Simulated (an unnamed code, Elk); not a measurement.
## ScAg: Kohn–Sham core eigenvalues

```
CELL_PARAMETERS angstrom
3.42110 0.00000 0.00000
0.00000 3.42110 0.00000
0.00000 0.00000 3.42110
ATOMIC_POSITIONS crystal
Sc 0.50000 0.50000 0.50000
Ag 0.00000 0.00000 0.00000
```

Atom numbers follow the list: Sc1, Ag2.

The cell is the one relaxed in the Materials Project (mp-11237), not relaxed further here; entries there can be hypothetical.

All numbers below come from DFT, PBE, all-electron APW+lo, Dirac cores, scalar-relativistic bands (Elk 11.2.3 with local patches).

Settings: a Γ-centred 10×10×10 k mesh, Fermi–Dirac smearing of 0.0816 eV, R·Kmax = 8 on the mean sphere radius, lmax = 10, no spin polarisation; the unnamed code's LAPW agrees with Elk's plain run of this crystal in finding no gap (where the two part, Elk's levels and gaps are left out).

Levels are Kohn–Sham eigenvalues in eV below the Fermi level. Cores are solved by the Dirac equation on point nuclei, without Breit or QED terms; the bands are scalar-relativistic. These are initial-state values: measured binding energies are usually larger (except deep s levels of the heaviest atoms), while splittings and shifts carry over better.

Sc1 (sphere radius 2.40 bohr, 19.05 e inside): 1s 4391.6, 2s 469.35, 2p1/2 386.37, 2p3/2 381.73

Q: List the core levels of Ag2.

A: 1s 25313.9, 2s 3724.5, 2p1/2 3460.9, 2p3/2 3285.6, 3s 681.08, 3p1/2 576.26, 3p3/2 545.31, 3d3/2 359.80, 3d5/2 353.57.

Q: What are the spin–orbit splittings of the core shells of Sc1?

A: 2p 4.6 eV.

Wall times with 2 atoms in the input: unnamed code, 18 s, on one thread (processor not recorded). Time covers all that its run computed. The unnamed code was a development build.
